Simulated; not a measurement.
**AgBr: from pressures at one cell to lattice constants**

```yaml
crystal:
  lattice:
    - [0.00000, 2.88605, 2.88605]
    - [2.88605, 0.00000, 2.88605]
    - [2.88605, 2.88605, 0.00000]
  atoms:
    - { symbol: Ag, position: [0.50000, 0.50000, 0.50000] }
    - { symbol: Br, position: [0.00000, 0.00000, 0.00000] }
```

The cell is COD entry 9011682, as deposited and not checked against the literature; nothing was relaxed.

All-electron LAPW, scalar-relativistic.

The runs use a Γ-centred 7×7×7 k mesh, Fermi–Dirac smearing of 0.02 eV, basis error target 0.5 meV/atom, no spin polarisation.

With PBE, a Birch–Murnaghan fit over five volumes gives V0 = 24.91 Å³/atom, B0 = 38.7 GPa and B0′ = 5.36. At the listed cell (24.04 Å³/atom) the functionals give these pressures:

```json
{"functional": "PBE", "P (GPa)": "1.52"}
{"functional": "LDA", "P (GPa)": "-4.83"}
{"functional": "PBEsol", "P (GPa)": "-2.33"}
{"functional": "r²SCAN", "P (GPa)": "0.31"}
```

Taking the stiffness at this cell, B = B0 + B0′P = 46.9 GPa, to hold for all functionals, estimate each one's zero-pressure volume for this shape.

Murnaghan's form from the cell, V0 = V (1 − B0′P/B)^(−1/B0′), gives PBEsol 23.00, r²SCAN 24.20 Å³/atom, against 24.91 for PBE; in length, PBEsol -2.6 %, r²SCAN -1.0 % from PBE. Each functional's own stiffness differs, by 20 to 30 % at times, and the shifts of volume are uncertain by as much. LDA lies too far from zero pressure for this estimate.

A second r²SCAN run at V/V(cell) = 1.04 gives -1.35 GPa. Use both r²SCAN points to improve its estimate.

The mean modulus over that step is −ΔP/Δln V = 42 GPa. A Murnaghan curve with the same B0′ through both points has B0 = 45 GPa and V0 = 24.20 Å³/atom, which confirms the first estimate of 24.20.

Timing: 8 timed runs behind this (inputs of 2 atoms) took 5.2 to 16 s of wall time each (median 6.6 s), on one thread of Arm Neoverse V1 or Intel Xeon 6975P-C (Granite Rapids). Launch command: `dft run input.yaml --threads 1 --pin off --max-ram 2048MiB --backend cpu --events-out ev --progress --plain --runs-dir out`. The hosts were shared, so the times are rough. The program was a development build.
